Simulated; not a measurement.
# Ti4AlN3: elastic constants

This session takes Ti4AlN3 and sets out to relax to small forces and stress and compute the elastic constants.

Method: DFT PBE, scalar-relativistic, plane waves, PAW.

1 further run of the same task is left out (set aside as unsound or not needed).

**The experiment to reproduce.**

From a printed reference work, monograph, for a powder of Ti4AlN3: bulk modulus 216 GPa.

How close the calculation comes is told below.

## Step 1: The starting structure

Symmetry: P6_3/mmc, No. 194, hexagonal system. The conventional cell has a = 2.993 Å, b = 2.993 Å, c = 23.470 Å, α = 90.00°, β = 90.00°, γ = 120.00°. Ti (site symmetry 3m) has 3 N at 2.07 Å as nearest neighbours. Ti (site symmetry 3m) is surrounded by 6 N at 2.11 to 2.14 Å. Al (site symmetry -6m2) has 6 Ti at 2.84 Å and 6 Al at 2.99 Å as nearest neighbours. N (site symmetry -3m) has 6 Ti at 2.14 Å as nearest neighbours. N (site symmetry 3m) has 6 Ti at 2.07 to 2.11 Å as nearest neighbours.

As a file:

```xyz
16
Lattice="2.9927 0.0000 0.0000 -1.4964 2.5918 0.0000 0.0000 0.0000 23.4702" Properties=species:S:1:pos:R:3 pbc="T T T"
Ti    0.0000    0.0000    3.6185
Ti    0.0000    0.0000   15.3536
Ti    0.0000    0.0000    8.1166
Ti    0.0000    0.0000   19.8517
Ti    0.0000    1.7279    1.2629
Ti    1.4964    0.8639   12.9980
Ti    0.0000    1.7279   10.4722
Ti    1.4964    0.8639   22.2073
Al    0.0000    1.7279    5.8676
Al    1.4964    0.8639   17.6027
N     0.0000    0.0000    0.0000
N     0.0000    0.0000   11.7351
N     1.4964    0.8639    2.4766
N     0.0000    1.7279   14.2117
N     1.4964    0.8639    9.2586
N     0.0000    1.7279   20.9937
```

This cell was relaxed beforehand with the same method: volume 11.38 Å³/atom, gap on the mesh none (metal).

## Step 2: Relaxing to 0.001 eV/Å, with the smearing for a metal

Response runs need a geometry at rest under their own mesh and occupations; hence this stricter relaxation.

Input file input.yaml:

```yaml
crystal:
  lattice:
    - [2.9927403444, 0.0, 0.0]
    - [-1.4963701722, 2.5917891651, 0.0]
    - [0.0, 0.0, 23.4702469082]
  atoms:
    - { symbol: Ti, position: [0.0, 0.0, 0.154174071] }
    - { symbol: Ti, position: [0.0, 0.0, 0.654174071] }
    - { symbol: Ti, position: [0.0, 0.0, 0.345825929] }
    - { symbol: Ti, position: [0.0, 0.0, 0.845825929] }
    - { symbol: Ti, position: [0.3333333333, 0.6666666667, 0.0538095673] }
    - { symbol: Ti, position: [0.6666666667, 0.3333333333, 0.5538095673] }
    - { symbol: Ti, position: [0.3333333333, 0.6666666667, 0.4461904327] }
    - { symbol: Ti, position: [0.6666666667, 0.3333333333, 0.9461904327] }
    - { symbol: Al, position: [0.3333333333, 0.6666666667, 0.25] }
    - { symbol: Al, position: [0.6666666667, 0.3333333333, 0.75] }
    - { symbol: "N", position: [0.0, 0.0, 0.0] }
    - { symbol: "N", position: [0.0, 0.0, 0.5] }
    - { symbol: "N", position: [0.6666666667, 0.3333333333, 0.1055188088] }
    - { symbol: "N", position: [0.3333333333, 0.6666666667, 0.6055188088] }
    - { symbol: "N", position: [0.6666666667, 0.3333333333, 0.3944811912] }
    - { symbol: "N", position: [0.3333333333, 0.6666666667, 0.8944811912] }
basis:
  ecutwfc: 420
kpoints:
  mp_grid: { grid: [15, 15, 2] }
hamiltonian:
  xc: pbe
scf:
  occupations: { method: fermi_dirac, width: 0.15 }
output:
  forces: true
  stress: true
  eigenvalues: true
relax:
  adjacent_minimum: "off"
  f_tol: 0.001
  max_steps: 60
  cell: { stress_tol: 0.01 }
```

Command:

```bash
$ dft run input.yaml --threads 4 --pin off --max-ram 10240MiB --backend cpu --events-out ev --progress --plain --runs-dir out
```

Log:

```text
Warning: RAYON_NUM_THREADS=4 ignored (pool sized by the plan → 4); use --threads N
band count auto-derived: 84 (N_el = 132.0; filled up to band 66; 82 by the electrons, moments and atoms)
Engine: dft, x86_64-unknown-linux-gnu
Pseudopotentials: kind: paw
Pseudopotential: Ti, paw, valence charge 12, recommended cutoff 420 eV (normal), Ti.paw
Pseudopotential: Al, paw, valence charge 3, recommended cutoff 420 eV (normal), Al.paw
Pseudopotential: N, paw, valence charge 5, recommended cutoff 420 eV (normal), N.paw
Functional definition: PBE
  parameter kappa = 0.804
  parameter beta = 0.06672455060314922
  exchange = pbe_x(kappa = kappa, mu = beta*pi^2/3)
  correlation = pbe_c(beta = beta)
Crystal: 16 atoms, lattice volume = 182.048 Å³
Basis set: ecut = 420 eV, 3463 PW (Γ), exchange–correlation on 48×48×320 points (8 copies of the dense FFT grid, shifted against one another)
Bands: 84, of which v1, the nominal top of the filled ones, is band 66 counted from 1 (65 counted from 0)
Symmetry: 24 space group operations
Space group: P63/mmc (ITA 194), of the structure as read, at distance tolerance 5.7e-5 Å
k-points: 54 of 450
Non-local potential: Ti, projectors of the file, l = 0: 3, l = 1: 2, l = 2: 3, l = 3: 1
Non-local potential: Al, projectors of the file, l = 0: 2, l = 1: 2, l = 2: 1
Non-local potential: N, projectors of the file, l = 0: 2, l = 1: 2, l = 2: 1
PAW form: soft (Blöchl's): semilocal exchange-correlation on the pseudo side does not see the compensation charge
PAW one-centre angular grid: Ti, 590 points (default); XC on 64 Gauss nodes
PAW one-centre angular grid: Al, 110 points (default); XC on 64 Gauss nodes
PAW one-centre angular grid: N, 110 points (default); XC on 64 Gauss nodes
Initial density: superposition of atomic densities (neutral atoms: chi_scale 0, normalization atom), corrected by the library's trained network
Initial wavefunctions: pseudopotential atomic-orbital guess
Functional: x = pbe(κ = 0.804, μ = 0.2195149727645171), c = pbe(β = 0.06672455060314922)
SCF iter   1: F=—  HF=-23400.038308 eV  |F-HF|=—  |Δ(HF+E_count)|=         —  Δρ=3.43e-3  dr2=1.54e-1  ethr=1.77e-3  ⟨swp⟩=4.6  Hψ=16713  notcnv=0
preconditioner: auto → Kerker (q_TF=auto, 2.586 Å⁻¹)  [metal: Δε(μ)=0.031 eV  Ē_g=7.673 eV  σ=0.150 eV  W_gap=0.05  n_scr=60 (ndim 8)  ℏωp=22.7 eV  f_vac=0.000  D(μ)=4.65/eV (n_scr^D=16)]
SCF iter   2: F=—  HF=-23400.035679 eV  |F-HF|=—  |Δ(HF+E_count)|=   2.63e-3  Δρ=1.52e-3  dr2=3.92e-2  ethr=1.17e-4  ⟨swp⟩=1.0  Hψ=5238  notcnv=0
SCF iter   3: F=—  HF=-23400.034884 eV  |F-HF|=—  |Δ(HF+E_count)|=   7.95e-4  Δρ=3.78e-4  dr2=4.56e-3  ethr=2.97e-5  ⟨swp⟩=1.0  Hψ=4536  notcnv=0
SCF iter   4: F=—  HF=-23400.034681 eV  |F-HF|=—  |Δ(HF+E_count)|=   2.03e-4  Δρ=1.49e-4  dr2=1.12e-4  ethr=3.45e-6  ⟨swp⟩=1.2  Hψ=4563  notcnv=0
SCF iter   5: F=—  HF=-23400.034675 eV  |F-HF|=—  |Δ(HF+E_count)|=   6.27e-6  Δρ=5.69e-5  dr2=8.97e-6  ethr=8.45e-8  ⟨swp⟩=2.0  Hψ=6027  notcnv=0
SCF iter   6: F=—  HF=-23400.034537 eV  |F-HF|=—  |Δ(HF+E_count)|=   1.38e-4  Δρ=1.52e-5  dr2=2.78e-6  ethr=6.80e-9  ⟨swp⟩=2.0  Hψ=6485  notcnv=0
SCF iter   7: F=—  HF=-23400.034537 eV  |F-HF|=—  |Δ(HF+E_count)|=   1.59e-7  Δρ=4.22e-6  dr2=1.95e-7  ethr=2.11e-9  ⟨swp⟩=1.6  Hψ=4652  notcnv=0
SCF iter   8: F=-23400.034537 eV  HF=-23400.034537 eV  |F-HF|=3.46e-9  |Δ(HF+E_count)|=   1.09e-8  Δρ=1.29e-6  dr2=4.70e-9  ethr=7.58e-11  ⟨swp⟩=5.7  Hψ=14662  notcnv=0
SCF 1 converged in 8 iterations: F = -23400.034537 eV  dr2 = 4.70e-9
relax step   1: F+E_penalty+E_count = -23400.03453732 eV  Δ(F+E_penalty+E_count) = +0.000e0 eV  max|allowed force component| = 3.776e-2 eV/Å  Δτ_max = 0.0000 Å  P = +0.288 GPa  Ω = 182.048 Å³  (8 SCF iters, dr2 threshold 1.00e-7 eV, accepted)
[... from here on, the SCF cycles and remarks between the steps are left out ...]
relax step   2: F+E_penalty+E_count = -23400.03373572 eV  Δ(F+E_penalty+E_count) = +8.016e-4 eV  max|allowed force component| = 3.055e-2 eV/Å  Δτ_max = 0.0075 Å  P = -0.101 GPa  Ω = 182.557 Å³  energy of the carried Pulay correction = -1.010e-3 eV  (6 SCF iters, dr2 threshold 5.02e-7 eV, accepted)
relax step   3: F+E_penalty+E_count = -23400.03476197 eV  Δ(F+E_penalty+E_count) = -1.026e-3 eV  max|allowed force component| = 1.634e-2 eV/Å  Δτ_max = 0.0041 Å  P = +0.004 GPa  Ω = 182.369 Å³  energy of the carried Pulay correction = -6.378e-4 eV  (6 SCF iters, dr2 threshold 1.45e-7 eV, accepted)
relax step   4: F+E_penalty+E_count = -23400.03478535 eV  Δ(F+E_penalty+E_count) = -2.338e-5 eV  max|allowed force component| = 9.793e-3 eV/Å  Δτ_max = 0.0005 Å  P = -0.002 GPa  Ω = 182.371 Å³  energy of the carried Pulay correction = -6.413e-4 eV  (6 SCF iters, dr2 threshold 1.67e-8 eV, accepted)
relax step   5: F+E_penalty+E_count = -23400.03480294 eV  Δ(F+E_penalty+E_count) = -1.759e-5 eV  max|allowed force component| = 6.522e-4 eV/Å  Δτ_max = 0.0005 Å  P = +0.006 GPa  Ω = 182.370 Å³  energy of the carried Pulay correction = -6.394e-4 eV  (6 SCF iters, dr2 threshold 5.99e-9 eV, accepted)
relax step   6: F+E_penalty+E_count = -23400.03545229 eV  Δ(F+E_penalty+E_count) = -6.493e-4 eV  max|allowed force component| = 6.767e-4 eV/Å  Δτ_max = 0.0000 Å  P = +0.011 GPa  Ω = 182.370 Å³  stress off target by 1.16e-2 GPa  SCF on the basis re-selected at this cell (its energy is not comparable with the rows above)  (10 SCF iters)
relax step   7: F+E_penalty+E_count = -23400.03543472 eV  Δ(F+E_penalty+E_count) = +1.757e-5 eV  max|allowed force component| = 4.410e-5 eV/Å  Δτ_max = 0.0000 Å  P = +0.000 GPa  Ω = 182.379 Å³  energy of the carried Pulay correction = -1.795e-5 eV  (6 SCF iters, dr2 threshold 3.37e-10 eV, accepted)
relax step   8: F+E_penalty+E_count = -23400.03546174 eV  Δ(F+E_penalty+E_count) = -2.702e-5 eV  max|allowed force component| = 4.223e-5 eV/Å  Δτ_max = 0.0000 Å  P = +0.000 GPa  Ω = 182.379 Å³  stress off target by 3.81e-4 GPa  SCF on the basis re-selected at this cell (its energy is not comparable with the rows above)  (11 SCF iters)
basis re-selected at this cell: Δ(F+E_penalty+E_count) = -2.702e-5 eV, ΔP = +0.000 GPa vs the last step (what re-selecting the basis moved, of the pressure what is left beyond the Pulay correction that the steps carried, after the strain that the cell walked since its last selection, with what the two solves' SCF thresholds leave and, on support functions, any second-order correction that the steps lacked; it is no measure of the basis error at this ecutwfc). This SCF's stress stands 3.81e-4 GPa from its target on what of the cell is left free (relax.cell.stress_tol is 1.00e-2 GPa) and its largest allowed force component is 4.22e-5 eV/Å (relax.f_tol is 1.00e-3 eV/Å): within both
SCF converged after 11 iterations
Free energy (F): -23400.035462 eV
Harris-Foulkes:  -23400.035462 eV  (|F-HF|=7.28e-12)
Internal energy: -23399.661873 eV  (E = F + TS)
E sigma→0 (E₀):  -23399.848667 eV
Entropy (-TS):   -0.373589 eV (-23.349 meV/atom)
Fermi energy:    14.554006 eV
--- Per-component energies (eV) ---
  E_band       = -1028.269024
  E_kinetic    = 3030.401245
  E_local      = -13208.131043  (includes V_loc(G=0)·N_el)
  E_nonlocal   = 344.931851
  E_hartree    = 5899.156640
  E_xc         = -1233.895189
  E_vxc        = -1511.493458  (∫ρ·V_xc dr)
  E_paw        = -10075.023236  (= ΣΔE_a)
  E_vpaw       = -1482.292326  (= ΣTr[D̂ρ^β])
  E_aug_tail   = 0.001426  (compensation charges beyond the density's cutoff)
  E_ewald      = -8157.103568
  E_smearing   = -0.373589  (= −TS)
  E_closure    = 0.000000  (closes the sum)
  Σ components = -23400.035462   (vs F -23400.035462, Δ=0.00e0)
--- Forces (eV/Å), atoms counted from 1 ---
  atom   1  Ti     0.00000000     0.00000000    -0.00001564
  atom   2  Ti    -0.00000000    -0.00000000    -0.00001564
  atom   3  Ti    -0.00000000     0.00000000     0.00001564
  atom   4  Ti    -0.00000000    -0.00000000     0.00001564
  atom   5  Ti     0.00000000    -0.00000000     0.00002663
  atom   6  Ti    -0.00000000     0.00000000     0.00002663
  atom   7  Ti     0.00000000    -0.00000000    -0.00002663
  atom   8  Ti    -0.00000000     0.00000000    -0.00002663
  atom   9  Al     0.00000000    -0.00000000     0.00000000
  atom  10  Al    -0.00000000     0.00000000    -0.00000000
  atom  11  N     -0.00000000     0.00000000     0.00000000
  atom  12  N      0.00000000     0.00000000     0.00000000
  atom  13  N      0.00000000    -0.00000000     0.00004223
  atom  14  N      0.00000000     0.00000000     0.00004223
  atom  15  N     -0.00000000    -0.00000000    -0.00004223
  atom  16  N     -0.00000000     0.00000000    -0.00004223
  max |Σ_I F_I| component: 7.40e-17 eV/Å
--- Stress (GPa, compression-positive) ---
        0.000381       0.000000      -0.000000
        0.000000       0.000381       0.000000
       -0.000000       0.000000       0.000128
  P = ⅓ Tr σ = 0.0003 GPa (0.003 kbar)
--- Band table (eV; the first three rows and the last of 54) ---
  k-point 0: bands = ["-43.1911", "-43.1911", "-43.1527", "-43.1527", "-42.4536", "-42.4535", "-42.4535", "-42.4534", "-19.7086", "-19.7085", "-19.4521", "-19.4519", "-19.2474", "-19.2474", "-19.2474", "-19.2474", "-19.2263", "-19.2263", "-19.2263", "-19.2263", "-18.7751", "-18.7724", "-18.7534", "-18.7508", "-18.5187", "-18.5187", "-18.5187", "-18.5187", "-18.5186", "-18.5186", "-18.5186", "-18.5186", "-2.1723", "-2.1703", "-1.4732", "-1.4682", "-0.4912", "-0.4874", "6.1063", "6.2147", "6.9679", "7.3063", "8.2059", "8.6509", "9.4221", "9.4221", "9.4223", "9.4223", "10.0464", "10.0464", "10.0471", "10.0471", "10.3303", "10.8725", "11.5982", "11.5982", "11.5991", "11.5991", "11.9281", "12.4167", "14.0154", "14.1995", "14.2901", "14.2901", "14.2929", "14.2929", "15.0019", "15.0019", "15.0123", "15.0123", "15.0605", "15.1119", "15.4474", "15.4474", "15.4553", "15.4553", "16.0413", "16.1177", "16.1511", "16.1511", "16.1884", "16.1884", "16.4153", "16.4153"]
[... 3 lines left out ...]
--- Relaxed structure (6 steps of the walk, 6 accepted, 2 SCFs on fresh bases) ---
  F+E_penalty+E_count = -23400.03546174 eV   max|allowed force component| = 4.223e-5 eV/Å   (the final SCF, on the basis selected at the relaxed cell)
  cell:  # Å, volume = 182.3789 Å³
    - [2.9960967070542064, 1.9035342774934376e-37, 0.0]
    - [-1.4980483535271032, 2.594695860503846, 0.0]
    - [0.0, 0.0, 23.460234652624113]
  atoms:
    - { symbol: Ti, position: [-1.1066140284959463e-33, -2.217752904911634e-33, 0.15402518971258694] }
    - { symbol: Ti, position: [2.027038012462952e-33, 2.6123254081283197e-33, 0.6540251897125873] }
    - { symbol: Ti, position: [-1.2014848667025336e-33, -2.1929832725370707e-33, 0.345974810287413] }
    - { symbol: Ti, position: [6.735129214543702e-34, 2.500862062442783e-33, 0.8459748102874134] }
    - { symbol: Ti, position: [0.3333333333333333, 0.6666666666666666, 0.05373644997906811] }
    - { symbol: Ti, position: [0.6666666666666666, 0.3333333333333333, 0.5537364499790682] }
    - { symbol: Ti, position: [0.3333333333333333, 0.6666666666666666, 0.44626355002093193] }
    - { symbol: Ti, position: [0.6666666666666666, 0.3333333333333333, 0.9462635500209321] }
    - { symbol: Al, position: [0.3333333333333333, 0.6666666666666666, 0.25000000000000006] }
    - { symbol: Al, position: [0.6666666666666666, 0.3333333333333333, 0.7500000000000001] }
    - { symbol: N, position: [-2.408686800113073e-34, -8.137211260550084e-35, -2.3097374661761844e-21] }
    - { symbol: N, position: [-2.2385444885927733e-34, -8.75645206991418e-35, 0.5000000000000001] }
    - { symbol: N, position: [0.6666666666666666, 0.3333333333333333, 0.10551656139002394] }
    - { symbol: N, position: [0.3333333333333333, 0.6666666666666666, 0.605516561390024] }
    - { symbol: N, position: [0.6666666666666666, 0.3333333333333333, 0.39448343860997614] }
    - { symbol: N, position: [0.3333333333333333, 0.6666666666666666, 0.8944834386099763] }
```

Wall time 3.9 min (4 threads of Intel Xeon at 2.50GHz (Skylake/Cascade Lake), shared host); peak memory 1.1 GiB.

Step by step:

```csv
step,E - E(step 1) (eV/cell),largest force component (eV/Å),pressure (GPa),volume (Å³)
1,0.0000,0.0378,0.29,182.05
2,0.0008,0.0306,-0.10,182.56
3,-0.0002,0.0163,0.00,182.37
4,-0.0002,0.0098,0.00,182.37
5,-0.0003,0.0007,0.01,182.37
6,-0.0009,0.0007,0.01,182.37
7,-0.0009,0.0000,0.00,182.38
8,-0.0009,0.0000,0.00,182.38
```

Step 1 is the start. Steps 6, 8 each repeat the geometry before them on a plane-wave basis chosen anew, so the energy can jump there without any move.

|  | before | after | change |
| --- | --- | --- | --- |
| a (Å) | 2.993 | 2.996 | +0.1 % |
| b (Å) | 2.993 | 2.996 | +0.1 % |
| c (Å) | 23.470 | 23.460 | 0.0 % |
| volume (Å³/atom) | 11.38 | 11.40 | +0.2 % |
| shortest distance (Å) | 2.071 | 2.071 | 0.0 % |
| space group (0.01 Å) | P6_3/mmc | P6_3/mmc | same |

Forces and stress were held to the start's 24 operations: a distortion of lower symmetry was not tested.

(Part 1 of 2 ends here.)
